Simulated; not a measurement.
Structure: CaAlSiH (P3m1) from a database of computed structures, at its r2SCAN minimum. Space group P3m1 (No. 156), trigonal; a = 4.128 Å, c = 4.724 Å in the conventional setting, 17.43 Å³ an atom. Ca has 3 H at 2.42 Å and 6 Si at 3.14–3.58 Å; Al has 1 H at 1.73 Å and 3 Si at 2.44 Å; Si has 3 Al at 2.44 Å and 6 Ca at 3.14–3.58 Å; H has 1 Al at 1.73 Å and 3 Ca at 2.42 Å.

```yaml
crystal:
  lattice:
    - [4.12785, 0.00000, 0.00000]
    - [-2.06392, 3.57482, 0.00000]
    - [0.00000, 0.00000, 4.72417]
  atoms:
    - { symbol: Ca, position: [0.00000, 0.00000, 0.99794] }
    - { symbol: Al, position: [0.66667, 0.33333, 0.45568] }
    - { symbol: Si, position: [0.33333, 0.66667, 0.56421] }
    - { symbol: H, position: [0.66667, 0.33333, 0.08887] }
```

The questions ask for values computed with an electronic-structure code on this geometry. Calculated for a static, non-magnetic cell.

Given (12×12×6 mesh): The LDA gap is indirect, 0.26 eV (A to k = (0, 0.456, 0.159)), below the direct gap of 1.20 eV at M.

Question: Estimate the gap with r2SCAN on 12×12×6.

Answer: The r2SCAN gap is indirect, 0.63 eV (A to M), below the direct gap of 1.45 eV at M. The gap differs by +0.37 eV from LDA's.

Question: What does r2SCAN0 give for the gap (6×6×4 mesh)?

Answer: With r2SCAN0 the valence top lies at A and the conduction bottom at M, 1.65 eV higher; the smallest vertical gap, at M, is 2.45 eV. The gap differs by +1.39 eV from LDA's.

Question: What are ε∞ and the Born charges with r2SCAN?

Answer: The electronic dielectric tensor ε∞ is 12.75 along x and y, 10.85 along z. Born charges, averaged over directions: Ca +2.38, Al +1.82, Si -2.72, H -1.48 e.

Question: What do these levels agree on?

Answer: All these functionals give a gap of the same kind, indirect.

Where an edge lies off the special points, it is a point of the mesh or the k point where a search put PBE's edge or least direct gap, reused for the other functionals, whose own edges may lie a little apart.

Coordinates of k points refer to the reciprocal vectors of the primitive cell of the runs.

The meshes of the hybrids are coarse, so their gaps aren't converged to the digits shown.

PBE's own run along the path (0.41 eV) came before the search for the edges and missed one, so it isn't listed. Set aside, since their points miss a band edge that the other levels read or their mesh is too coarse: DDH-PBE0, LC-ωPBE.

Time and hardware: 9 timed runs behind this (inputs of 4 atoms) needed 11 s to 3.6 min of wall time each (median 38 s), on 2 threads of Arm Neoverse N1. Of these: LDA single point, 11 s; PBE relaxation, 13 s; PBE band structure, 13 s; r2SCAN relaxation, 38 s; PBE0 single point, 1.9 min; r2SCAN0 single point, 3.2 min. Launch command: `dft run input.yaml --threads 2 --pin off --max-ram 2211MiB --backend cpu --events-out ev --progress --plain --runs-dir out`. The times give a sense of scale, and aren't a controlled comparison. The hosts were shared, and the program was a development build.
